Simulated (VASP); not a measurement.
# MgO2 (P1) in VASP: further runs, part 2 of 2

VASP 6.6.1. Earlier steps stand in the parts before.

### 5 Single point, PBEsol

Input file INCAR:

```
PREC = Accurate
ENCUT = 520
EDIFF = 1E-6
ISMEAR = -1
SIGMA = 0.1034
LREAL = Auto
LASPH = T
NELM = 100
ALGO = Normal
ISIF = 2
LWAVE = F
LCHARG = T
GGA = PS
LELF = T
LVHAR = T
NBANDS = 57
```

Input file KPOINTS:

```
Automatic mesh
0
Gamma
  2 2 2
  0.5 0.5 0.5
```

Input file POSCAR:

```
MgO2
1.0
   -3.2517574285      3.7548060534      3.5399575539
   -3.2517574285     -3.7548060534     -3.5399575539
    1.6258787143     -4.6935075668      3.5399575539
Mg O
6 12
Direct
    0.1040597171      0.4798382460      0.3036742745
    0.4745601399      0.4617490112      0.0099572234
    0.8268917665      0.4885370561      0.6756964316
   -0.0294912827     -0.0474213389     -0.0072528095
    0.3062384897     -0.0405401471      0.6701358163
    0.6760534746      0.0063713850      0.3963586587
    0.6643511119      0.2405035683      0.8703182565
   -0.0136906896      0.2584119332      0.5626662762
    0.2657380344      0.2607332863      0.2362328903
    0.5011227368      0.8039790123      0.5738191289
    0.8250502179      0.7302726368      0.2317212490
    0.1835788572      0.7909424331      0.9378607590
    0.7974174639      0.1528515119      0.0977983165
    0.1135198123      0.1670863713      0.7633891943
    0.5044410577      0.2228482652      0.4344847202
    0.6688818389      0.6996000177      0.7515505507
    1.0040599806      0.7050382662      0.4333342419
    0.3304976374      0.6974479271      0.1181893974
```

Started as:

```console
$ cat potpaw_PBE.64/Mg/POTCAR potpaw_PBE.64/O/POTCAR > POTCAR
$ mpirun -np 1 vasp_std > vasp.out
```

Wall time 1.7 min (1 thread of Intel Xeon 6975P-C (Granite Rapids), shared host); peak memory 0.31 GiB.

The run converged. Its results:

| Property | Result |
| --- | --- |
| Free energy | -100.1309 eV |
| Pressure | -6.1 GPa |
| Largest force | 3.752 eV/Å |
| Band gap on the k mesh | 1.64 eV, indirect (least direct gap 1.69 eV) |

Forces in eV/Å, atoms in the order of the input:
```
Mg  -0.307  0.799  0.991
Mg   0.182 -0.064 -0.108
Mg  -0.267  0.446 -0.186
Mg  -0.307 -1.384  0.229
Mg  -1.314 -0.735  0.025
Mg   0.620  2.671 -2.261
O    0.677 -1.580  1.455
O   -1.382 -1.241  1.042
O   -0.991  0.972  2.513
O    2.237  0.203  3.005
O    0.086 -0.373 -0.826
O    0.523  0.815 -0.381
O   -1.008  0.013 -1.828
O   -1.254  0.519 -0.057
O    0.928 -0.375 -1.983
O    0.803 -0.755 -1.463
O    0.773 -0.108  0.440
O    0.001  0.179 -0.608
```

Stress tensor (GPa, compression positive):
```
 -1.23   0.23  -0.12
  0.23  -3.60  -0.39
 -0.12  -0.39 -13.52
```

Levels at points of the mesh, in eV from the valence-band top:
```csv
k point,band 39,band 40,band 41,band 42,band 43,band 44,band 45,band 46
"(0.25, 0.25, 0.25)",-0.54,-0.43,-0.25,-0.05,1.90,2.47,2.79,3.40
```

Caveat: the k mesh is coarse (spacing up to 0.60 Å⁻¹), so the values aren't converged; the PAW data sets were made with another functional, which shifts forces and pressure a little.

### 6 Molecular dynamics, PBEsol

Input file INCAR:

```
  PREC = Accurate
  ENCUT = 520
  EDIFF = 1E-5
  ISMEAR = -1
  SIGMA = 0.1034
  LREAL = Auto
  LASPH = T
  NELM = 100
  ALGO = Fast
  ISIF = 2
  LWAVE = F
  LCHARG = F
  GGA = PS
  NBANDS = 57
  IBRION = 0
  NSW = 40
  POTIM = 2.0
  TEBEG = 1200.0
  TEEND = 1200.0
  ISYM = 0
  NELMIN = 4
  RANDOM_SEED = 72379 0 0
  MDALGO = 3
  LANGEVIN_GAMMA = 50 50
```

KPOINTS is that of step 5.

Input file POSCAR:

```
MgO2
1.0
   -3.2517574285      3.7548060534      3.5399575539
   -3.2517574285     -3.7548060534     -3.5399575539
    1.6258787143     -4.6935075668      3.5399575539
Mg O
6 12
Direct
    0.1666666667      0.5000000000      0.3333333333
    0.5000000000      0.5000000000      0.0000000000
    0.8333333333      0.5000000000      0.6666666667
    0.0000000000      0.0000000000      0.0000000000
    0.3333333333      0.0000000000      0.6666666667
    0.6666666667      0.0000000000      0.3333333333
    0.6669170000      0.2856070000      0.9050480000
    0.0002503333      0.2856070000      0.5717146667
    0.3335836667      0.2856070000      0.2383813333
    0.5002503333      0.7856070000      0.5717146667
    0.8335836667      0.7856070000      0.2383813333
    0.1669170000      0.7856070000      0.9050480000
    0.8330830000      0.2143930000      0.0949520000
    0.1664163333      0.2143930000      0.7616186667
    0.4997496667      0.2143930000      0.4282853333
    0.6664163333      0.7143930000      0.7616186667
    0.9997496667      0.7143930000      0.4282853333
    0.3330830000      0.7143930000      0.0949520000
```

Potentials or basis: VASP PAW PBE potentials, release 64 (Mg, O).

Started as:

```console
$ cat potpaw_PBE.64/Mg/POTCAR potpaw_PBE.64/O/POTCAR > POTCAR
$ mpirun -np 1 vasp_std > vasp.out
```

Wall time 23 min (1 thread of Intel Xeon 6975P-C (Granite Rapids), shared host); peak memory 0.4 GiB.

Step by step:
```tsv
step	potential energy change (eV)	largest force (eV/Å)	pressure (GPa)	volume (Å³)	temperature (K)
1	0.0000	0.3039	-9.34	194.50	1101
2	0.0390	0.6611	-9.20	194.50	1010
3	0.1523	1.2105	-8.91	194.50	1020
4	0.3493	1.6753	-8.60	194.50	966
5	0.5843	1.9763	-8.16	194.50	941
6	0.8391	2.3561	-7.51	194.50	967
7	1.1092	2.7208	-6.99	194.50	847
8	1.3454	2.7576	-6.44	194.50	799
9	1.4896	2.3960	-5.82	194.50	865
10	1.6588	2.2687	-4.99	194.50	763
11	1.7978	2.8192	-4.34	194.50	646
12	2.0109	3.5026	-3.54	194.50	772
13	2.2205	3.9757	-2.92	194.50	956
14	2.4640	4.1429	-2.18	194.50	1038
15	2.5680	3.5489	-2.15	194.50	1047
16	2.6942	3.3828	-2.28	194.50	1065
17	2.8314	3.5454	-2.56	194.50	1003
18	2.9723	3.5235	-2.87	194.50	1036
19	2.9926	3.4314	-3.40	194.50	1055
20	3.0461	3.3997	-3.85	194.50	1034
21	3.0103	3.1266	-4.10	194.50	1092
22	2.9767	2.8569	-4.33	194.50	1195
23	2.8503	2.8289	-4.45	194.50	1474
24	2.8283	2.8567	-4.39	194.50	1575
25	2.8753	3.1561	-4.01	194.50	1375
26	2.8415	3.0782	-3.76	194.50	1268
27	2.7985	2.8877	-3.66	194.50	1459
28	2.6774	3.4097	-3.83	194.50	1694
29	2.5422	3.7229	-4.03	194.50	1730
30	2.4768	3.5181	-4.00	194.50	1503
31	2.5190	3.5681	-3.73	194.50	1261
32	2.6352	4.6939	-3.31	194.50	1169
33	2.6504	5.2252	-3.31	194.50	1166
34	2.5378	4.4071	-3.73	194.50	1067
35	2.4182	3.6899	-4.14	194.50	1032
36	2.2792	3.9726	-4.65	194.50	1188
37	2.2022	3.7243	-4.98	194.50	1177
38	2.1057	2.8302	-5.39	194.50	1112
39	2.1099	2.6784	-5.78	194.50	1192
40	2.1731	2.7849	-6.09	194.50	1237
```

Caveat: the k mesh is coarse (spacing up to 0.60 Å⁻¹), so the values aren't converged; the PAW data sets were made with another functional, which shifts forces and pressure a little.

### 7 Overview

```csv
task,cell,smearing,gap on the mesh (eV),pressure (GPa),largest force (eV/Å)
single point,"the relaxed cell repeated 6 times, on the trajectory's mesh",gaussian 0.1 eV,2.78,-5.0,0.12
single point,"P1, 10.81 Å³/atom",fermi-dirac 0.1034 eV,1.64,-6.1,3.75
molecular dynamics,"R-3m, 10.81 Å³/atom",fermi-dirac 0.1034 eV,-,-,-
```

Alike in all rows: level PBEsol; potentials or basis VASP PAW PBE potentials, release 64 (Mg, O); no spin polarisation; k mesh 2 × 2 × 2, shifted; cutoff (eV) 520; the mesh is coarse, so values aren't converged.

Caveats: all runs use coarse meshes; the PAW data sets were made with another functional, which shifts forces and pressure a little.

Absolute energies hang on the potentials; compare differences alone.
